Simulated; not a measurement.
**ZrGeS: a hydrostatic pressure series**

The task here is to estimate one member of a computed series from the others.

Program: an electronic-structure code. Level of theory: DFT r2SCAN, scalar-relativistic, plane waves, PAW. These are calculated values, not measurements.

1 further run of the same task is left out (set aside as unsound or not needed).

### The system as given

It takes space group P4/nmm (No. 129, tetragonal). The conventional cell has a = 3.637 Å, b = 3.637 Å, c = 8.078 Å, α = 90.00°, β = 90.00°, γ = 90.00°. Zr (site symmetry 4mm) has 5 S at 2.71 to 2.80 Å and 4 Ge at 2.87 Å in its first shell of neighbours. Around Ge (site symmetry -4m2) lie 4 Ge at 2.57 Å and 4 Zr at 2.87 Å. S (site symmetry 4mm) is surrounded by 5 Zr at 2.71 to 2.80 Å.

Structure file:

```
Zr Ge S
1.0
     3.63738    0.00000    0.00000
     0.00000    3.63738    0.00000
     0.00000    0.00000    8.07832
Zr Ge S
2 2 2
Direct
  0.00000 0.50000 0.27458
  0.50000 0.00000 0.72542
  0.00000 0.00000 0.00000
  0.50000 0.50000 0.00000
  0.00000 0.50000 0.62141
  0.50000 0.00000 0.37859
```

This cell was relaxed beforehand with the same method: volume 17.81 Å³/atom, gap on the mesh none (metal).

The first run:

File input.yaml:

```yaml
crystal:
  lattice:
    - [3.671867442, 0.0, 0.0]
    - [0.0, 3.671867442, 0.0]
    - [0.0, 0.0, 8.1549247523]
  atoms:
    - { symbol: Zr, position: [0.0, 0.5, 0.2745824107] }
    - { symbol: Zr, position: [0.5, 0.0, 0.7254175893] }
    - { symbol: Ge, position: [0.0, 0.0, 0.0] }
    - { symbol: Ge, position: [0.5, 0.5, 0.0] }
    - { symbol: S, position: [0.0, 0.5, 0.6214082048] }
    - { symbol: S, position: [0.5, 0.0, 0.3785917952] }
basis:
  ecutwfc: 500
kpoints:
  mp_grid: { grid: [10, 10, 6] }
hamiltonian:
  xc: r2scan
scf:
  occupations: { method: gaussian, width: 0.1 }
output:
  forces: true
  stress: true
  eigenvalues: true
relax:
  adjacent_minimum: "off"
  f_tol: 0.008
  max_steps: 50
  cell: { stress_tol: 0.08, p_target: -3.0 }
```

Started as:

```sh
$ dft run input.yaml --threads 1 --pin off --max-ram 2560MiB --backend cpu --events-out ev --progress --plain --runs-dir out
```

Steps of the session up to this table: -3 GPa; 3 GPa; Target pressure 8 GPa; Target pressure 15 GPa; Relaxing at 30 GPa; Relaxing at 60 GPa.

One table of the session follows, with a row left open; its other results are not shown here.

Lengths are those of the vectors of the cell that was run:

```
P (GPa)  V (Å³/atom)  a (Å)  b (Å)  c (Å)  ΔH (eV/atom)
     -3        18.27  3.667  3.667  8.152        -0.338
      0        17.81  3.637  3.637  8.078         0.000
      3        17.42  3.611  3.611  8.016         0.330
      8        16.85  3.571  3.571  7.925         0.864
     15            ?      ?      ?      ?             ?
     30        15.10  3.444  3.444  7.637         3.047
     60        13.65  3.332  3.332  7.376         5.728
```

Estimate the missing values for P (GPa) = 15.

Worked estimate for «V (Å³/atom)». A straight line through the neighbours (8, 16.85) and (30, 15.10) gives 16.85 + (15.10 − 16.85) × (15 − 8) / (30 − 8) = 16.29; a parabola fitted to 4 rows on both sides gives 16.25.

**Answer.** V (Å³/atom): 16.19; a (Å): 3.525; b (Å): 3.525; c (Å): 7.816; ΔH (eV/atom): 1.585. In «V (Å³/atom)» the line misses by +0.10 and the parabola by +0.06.

ΔH is E + PV over the energy at zero pressure; a, b and c are the vectors of the computed cell. 

Cost: 6 of the runs behind this (inputs of 6 atoms) needed 1.8 to 3 min of wall time each (median 2.5 min), on one thread of virtual AMD Turin (Zen 5). The hosts were shared with other jobs. The program was a development build.
